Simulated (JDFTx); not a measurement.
## TaRu under changes of volume

One of the cells (15.794 Å³/atom); the others are scaled copies at fixed shape and fractional positions:

```xyz
2
Lattice="3.0530 0.0000 0.0000 0.0000 3.0530 0.0000 0.0000 0.0000 3.3890" Properties=species:S:1:pos:R:3 pbc="T T T"
Ta    1.5265    1.5265    1.6945
Ru    0.0000    0.0000    0.0000
```

* Program: JDFTx 1.7.0 (patched build)
* Functional: PBEsol
* Potentials or basis: PseudoDojo-SR-PBEsol-0.4.1-standard with smoothed tails
* Cutoff: 1143 eV
* Density cutoff: 9143 eV
* k mesh: 9 × 9 × 8
* Occupations: fermi-dirac, width 0.05 eV
* Spin: no spin polarisation

```tsv
volume (Å³/atom)	energy over the lowest point (meV/atom)	pressure (GPa)
14.846	25.65	13.0
15.162	6.67	6.4
15.478	0.00	0.5
15.794	4.39	-4.9
16.110	?	?
16.426	41.98	-13.9
16.742	73.28	-17.8
```

Problem. What does the run at 16.110 Å³/atom give?

Solution. Energy over the lowest point 18.72 meV/atom; pressure -9.6 GPa.

Worked out: A Birch-Murnaghan fit of order 3 (a polynomial in V^(-2/3)) to the other rows has its minimum at 15.51 Å³/atom with B0 = V·E''(V) = 272 GPa and B' = 4.2 at fixed shape and positions, which overstates the stiffness. It gives 18.72 meV/atom at 16.110 Å³/atom, against the run's 18.72, and -dE/dV = -9.6 GPa, against -9.6.

Energies are extrapolated to zero smearing.

Timing: 7 timed runs behind this (PBEsol equation of state; inputs of 2 atoms) took 3.4 to 5.7 min of wall time each (median 5.1 min), on one thread of AMD EPYC 7R43 (Zen 3). Launch command: `jdftx -c 1 -i TaRu.in -o TaRu.out`. The hosts were shared, so the times are rough.
